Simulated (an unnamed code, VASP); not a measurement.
**CdF2: VASP beside the unnamed code**

```xyz
3
Lattice="0.0000 2.7130 2.7130 2.7130 0.0000 2.7130 2.7130 2.7130 0.0000" Properties=species:S:1:pos:R:3 pbc="T T T"
Cd    0.0000    0.0000    0.0000
F     1.3565    1.3565    1.3565
F     4.0696    4.0696    4.0696
```

Alike in both runs: task single point; functional PBEsol; dispersion D3(BJ); k mesh 8 × 8 × 8; occupations gaussian, width 0.05 eV; no spin polarisation.

|  | VASP | unnamed code |
| --- | --- | --- |
| version | VASP 6.6.1 | unnamed code |
| potentials or method | VASP PAW PBE potentials, release 64 (Cd, F) | scalar-relativistic, plane waves, PAW |
| plane-wave cutoff (eV) | 520 | 420 |
| valence electrons in the cell | 26 | 34 |

```csv
,VASP,unnamed code,unnamed code less VASP
gap on the k mesh at the Fermi level (eV),2.83,2.86,+0.031
least direct gap on the mesh (eV),3.35,3.38,+0.029
pressure (GPa),-3.4,-4.0,-0.68
dispersion energy (meV/atom),-133.8,-133.9,-0.03
```

The two sets of potentials don't hold the same shells in valence.

Caveats: the PAW data sets were made with another functional, which shifts forces and pressure a little (VASP). A k mesh can miss the band edges. Expect the measured gap to be larger: semilocal functionals such as PBEsol lack the derivative discontinuity.

Run times:

|  | VASP | unnamed code |
| --- | --- | --- |
| wall time | not given | 0.61 s |
| run on | 1 core | 4 threads |
| processor | Intel Xeon 6975P-C (Granite Rapids) | Arm Neoverse V1 |
| launch command | `mpirun -np 1 vasp_std > vasp.out` | `dft run input.yaml --threads 4 --pin off --max-ram 8192MiB --backend cpu --events-out ev --progress --plain --runs-dir out` |

Each run was timed once on a host shared with other jobs, which can slow it. A time includes anything else that the run computed. The unnamed code was a development build.
